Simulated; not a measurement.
# Al2O3 (R-3c): Gd in place of Al

What happens around Gd in place of Al in Al2O3 (R-3c)? The defect sits in a supercell of 40 host atoms, whose cell is held.

All numbers below are computed with an electronic-structure code (DFT PBEsol, scalar-relativistic, plane waves, PAW).

2 further runs of the same task are left out: 2 set aside as unsound or not needed.

## (1) The system as given

The cell holds 40 atoms (Al15GdO24): a = 7.015 Å, b = 7.015 Å, c = 7.015 Å, α = 85.77°, β = 85.77°, γ = 85.77°.

The coordinates of this cell stand in the input of its own run.

The host was relaxed before at PBEsol: a = 4.774 Å, b = 4.774 Å, c = 13.015 Å, α = 90.00°, β = 90.00°, γ = 120.00° (conventional cell), 8.562 Å³/atom.

Places, in fractions of the supercell: Gd in place of Al at (0.148, 0.148, 0.148). The start keeps the symmetry of the ideal site.

Earlier runs gave the host's free energy in this supercell, -21915.395 eV, its gap, 6.03 eV.

## (2) Charge 0, atoms relaxed

input.yaml reads:

```yaml
crystal:
  lattice:
    - [-4.7738611996, -2.7561900487, 4.3382850848]
    - [4.7738611996, -2.7561900487, 4.3382850848]
    - [0.0, 5.5123800973, 4.3382850848]
  atoms:
    - { symbol: Gd, position: [0.1479209713, 0.1479209713, 0.1479209713], spin: 7.0 }
    - { symbol: Al, position: [0.6479209713, 0.6479209713, 0.1479209713] }
    - { symbol: Al, position: [0.6479209713, 0.1479209713, 0.6479209713] }
    - { symbol: Al, position: [0.1479209713, 0.6479209713, 0.6479209713] }
    - { symbol: Al, position: [0.3520790287, 0.3520790287, 0.3520790287] }
    - { symbol: Al, position: [0.8520790287, 0.8520790287, 0.3520790287] }
    - { symbol: Al, position: [0.8520790287, 0.3520790287, 0.8520790287] }
    - { symbol: Al, position: [0.3520790287, 0.8520790287, 0.8520790287] }
    - { symbol: Al, position: [0.6479209713, 0.6479209713, 0.6479209713] }
    - { symbol: Al, position: [0.1479209713, 0.1479209713, 0.6479209713] }
    - { symbol: Al, position: [0.1479209713, 0.6479209713, 0.1479209713] }
    - { symbol: Al, position: [0.6479209713, 0.1479209713, 0.1479209713] }
    - { symbol: Al, position: [0.8520790287, 0.8520790287, 0.8520790287] }
    - { symbol: Al, position: [0.3520790287, 0.3520790287, 0.8520790287] }
    - { symbol: Al, position: [0.3520790287, 0.8520790287, 0.3520790287] }
    - { symbol: Al, position: [0.8520790287, 0.3520790287, 0.3520790287] }
    - { symbol: O, position: [0.4029299275, 0.5970700725, 0.75] }
    - { symbol: O, position: [0.9029299275, 0.0970700725, 0.75] }
    - { symbol: O, position: [0.9029299275, 0.5970700725, 0.25] }
    - { symbol: O, position: [0.4029299275, 0.0970700725, 0.25] }
    - { symbol: O, position: [0.4029299275, 0.25, 0.5970700725] }
    - { symbol: O, position: [0.9029299275, 0.75, 0.5970700725] }
    - { symbol: O, position: [0.9029299275, 0.25, 0.0970700725] }
    - { symbol: O, position: [0.4029299275, 0.75, 0.0970700725] }
    - { symbol: O, position: [0.5970700725, 0.75, 0.4029299275] }
    - { symbol: O, position: [0.0970700725, 0.25, 0.4029299275] }
    - { symbol: O, position: [0.0970700725, 0.75, 0.9029299275] }
    - { symbol: O, position: [0.5970700725, 0.25, 0.9029299275] }
    - { symbol: O, position: [0.75, 0.4029299275, 0.5970700725] }
    - { symbol: O, position: [0.25, 0.9029299275, 0.5970700725] }
    - { symbol: O, position: [0.25, 0.4029299275, 0.0970700725] }
    - { symbol: O, position: [0.75, 0.9029299275, 0.0970700725] }
    - { symbol: O, position: [0.25, 0.5970700725, 0.4029299275] }
    - { symbol: O, position: [0.75, 0.0970700725, 0.4029299275] }
    - { symbol: O, position: [0.75, 0.5970700725, 0.9029299275] }
    - { symbol: O, position: [0.25, 0.0970700725, 0.9029299275] }
    - { symbol: O, position: [0.5970700725, 0.4029299275, 0.25] }
    - { symbol: O, position: [0.0970700725, 0.9029299275, 0.25] }
    - { symbol: O, position: [0.0970700725, 0.4029299275, 0.75] }
    - { symbol: O, position: [0.5970700725, 0.9029299275, 0.75] }
  host:
    lattice:
      - [2.3869305998, 1.3780950243, 4.3382850848]
      - [-2.3869305998, 1.3780950243, 4.3382850848]
      - [0.0, -2.7561900487, 4.3382850848]
    atoms:
      - { symbol: Al, position: [0.1479209713, 0.1479209713, 0.1479209713] }
      - { symbol: Al, position: [0.3520790287, 0.3520790287, 0.3520790287] }
      - { symbol: Al, position: [0.6479209713, 0.6479209713, 0.6479209713] }
      - { symbol: Al, position: [0.8520790287, 0.8520790287, 0.8520790287] }
      - { symbol: O, position: [0.944140145, 0.555859855, 0.25] }
      - { symbol: O, position: [0.444140145, 0.75, 0.055859855] }
      - { symbol: O, position: [0.555859855, 0.25, 0.944140145] }
      - { symbol: O, position: [0.25, 0.944140145, 0.555859855] }
      - { symbol: O, position: [0.75, 0.055859855, 0.444140145] }
      - { symbol: O, position: [0.055859855, 0.444140145, 0.75] }
basis:
  ecutwfc: 420
  xc_grid: 2
kpoints:
  mp_grid: { grid: [2, 2, 2], shift: [0.5, 0.5, 0.5] }
hamiltonian:
  xc: pbesol
scf:
  occupations: { method: gaussian, width: 0.02 }
  lower_state_search: "off"
output:
  forces: true
  stress: false
  eigenvalues: true
  populations: true
  hubbard: { sites: [{ species: Gd, l: f }] }
  charged_corrections: { defect_position: [0.14792097, 0.14792097, 0.14792097] }
  write_density: true
  write_potential: true
  elf: true
  volumetric_format: npy
magnetization:
  spin_polarized: true
relax:
  adjacent_minimum: "off"
  f_tol: 0.03
  max_steps: 40
```

The run is started by

```sh
> dft run input.yaml --threads 8 --pin off --max-ram 16384MiB --backend cpu --events-out ev --progress --plain --runs-dir out
```

The program printed (excerpt; [...] marks lines left out):

```text
Warning: RAYON_NUM_THREADS=8 ignored (pool sized by the plan → 8); use --threads N
Gd: projections on atomic orbitals take those of the free atom [Kr 4d10] 4f7 5s2 5p6 5d1 6s2, of charge +0.00 (hamiltonian.pseudopotentials.projection_atoms); the dataset's partial waves leave at most 2.5e-4 of an orbital's norm unspanned inside its sphere
[...]
Pseudopotentials: kind: paw
Pseudopotential: Gd, paw, valence charge 18, recommended cutoff 420 eV (normal), Gd.paw
Pseudopotential: Al, paw, valence charge 3, recommended cutoff 420 eV (normal), Al.paw
Pseudopotential: O, paw, valence charge 6, recommended cutoff 420 eV (normal), O.paw
Functional definition: PBEsol
[...]
Crystal: 40 atoms, lattice volume = 342.490 Å³
Basis set: ecut = 420 eV, 6681 PW (Γ), exchange–correlation on 96×96×96 points (8 copies of the dense FFT grid, shifted against one another)
Bands: 147, of which v1, the nominal top of the filled ones, is band 104 counted from 1 (103 counted from 0)
Symmetry: 3 space group operations
Space group: R3 (ITA 146), of the structure as read, at distance tolerance 7.0e-5 Å
Magnetic group: BNS 146.10 (UNI 1240), of the structure as read, at distance tolerance 7.0e-5 Å
k-points: 2 of 8 (time reversal used)
[...]
Starting moments: Σ|m| = 7 μB on 1 of 40 sites
[...]
SCF iter   1: F=—  HF=-30679.158575 eV  |F-HF|=—  |Δ(HF+E_count)|=         —  Δρ=2.81e-1 (↑1.08e-1 ↓2.81e-1)  dr2=8.75e2  dr2_m=2.75e1  M=0.104 μB ∫|m|=0.759 μB  β_m=0.02  ethr=3.10e-3  ⟨swp⟩=6.0  Hψ=2508  notcnv=0  defer=107
[...]
spin=Collinear: Resta preconditioning applied to the charge; magnetization (m = ρ↑ − ρ↓) channel mixes plain (no charge-response kernel on spin).
[...]
spin-set hold released at iteration 9 (site moments contracting): the magnetisation degrees of freedom join the quasi-Newton model from the next iteration; the mixer history was flushed
[...]
relax step   1: F+E_penalty+E_count = -30610.70306024 eV  Δ(F+E_penalty+E_count) = +0.000e0 eV  max|allowed force component| = 9.387e0 eV/Å  Δτ_max = 0.0000 Å  (16 SCF iters, dr2 threshold 2.25e-5 eV, accepted)
[...]
Starting moments: Σ|m| = 7 μB on 1 of 40 sites; this step starts from the density that it was given
[...]
SCF iter   1: F=—  HF=-30616.305778 eV  |F-HF|=—  |Δ(HF+E_count)|=         —  Δρ=2.05e-2 (↑1.90e-2 ↓2.05e-2)  dr2=1.59e0  dr2_m=9.60e-1  M=7.000 μB ∫|m|=7.020 μB  β_m=0.30  ethr=7.59e-4  ⟨swp⟩=1.0  Hψ=2358  notcnv=0  defer=143
[...]
spin=Collinear: Resta preconditioning applied to the charge; magnetization (m = ρ↑ − ρ↓) channel mixes plain (no charge-response kernel on spin).
```

## (3) The output, continued: Gd_Al, charge +0, atoms relaxed at the host's cell

Output, continued (excerpt; [...] marks lines left out):

```text
SCF iter   2: F=—  HF=-30616.123572 eV  |F-HF|=—  |Δ(HF+E_count)|=   1.82e-1  Δρ=1.42e-2 (↑1.32e-2 ↓1.42e-2)  dr2=5.95e-1  dr2_m=4.93e-1  M=7.000 μB ∫|m|=7.019 μB  β_m=0.57  ethr=7.59e-4  ⟨swp⟩=3.0  Hψ=746  notcnv=0  defer=143
[...]
relax step   2: F+E_penalty+E_count = -30616.07988600 eV  Δ(F+E_penalty+E_count) = -5.377e0 eV  max|allowed force component| = 2.302e0 eV/Å  Δτ_max = 0.1912 Å  (6 SCF iters, dr2 threshold 1.00e-4 eV, accepted)
[...]
relax step   6: F+E_penalty+E_count = -30617.10821423 eV  Δ(F+E_penalty+E_count) = -6.589e-3 eV  max|allowed force component| = 3.755e-2 eV/Å  Δτ_max = 0.0127 Å  (7 SCF iters, accepted)
[...]
relax step   7: F+E_penalty+E_count = -30617.10863266 eV  Δ(F+E_penalty+E_count) = -4.184e-4 eV  max|allowed force component| = 9.686e-3 eV/Å  Δτ_max = 0.0032 Å  (6 SCF iters, accepted)
SCF converged after 6 iterations
Magnetization: 7.0000 μB (107.0000 up, 100.0000 down)
Absolute magnetization: 7.0300 μB (∫|ρ↑−ρ↓|, with the PAW one-centre terms)
Spin contamination: 0.0071 ħ² per cell (⟨S²⟩ above its minimum at these occupations)
[...]
Free energy (F): -30617.108633 eV
[...]
E sigma→0 (E₀):  -30617.108633 eV
Fermi energy:    11.091905 eV
[...]
--- Forces (eV/Å), atoms counted from 1 ---
  atom   1  Gd     0.00000000     0.00000000    -0.00968352
  atom   2  Al     0.00009472    -0.00190638    -0.00025507
  atom   3  Al    -0.00169833     0.00087116    -0.00025507
  atom   4  Al     0.00160361     0.00103522    -0.00025507
  atom   5  Al     0.00000000    -0.00000000     0.00730087
  atom   6  Al    -0.00015340     0.00270045    -0.00124893
  atom   7  Al     0.00241536    -0.00121738    -0.00124893
  atom   8  Al    -0.00226196    -0.00148307    -0.00124893
[...]
--- Band table (eV) ---
```

[end of part 1 of 2]

Timing: 4 of the runs behind this (inputs of 10 to 40 atoms) needed 1.6 to 37 s of wall time each, on 8 threads of Arm Neoverse V2. For example: PBEsol single point (40 atoms), 1.6 s; PBEsol cell relaxation (10 atoms), 6.6 s; PBEsol relaxation (40 atoms), 37 s. Each time covers all that its run computed. The machines were shared with other jobs. The program was a development build.
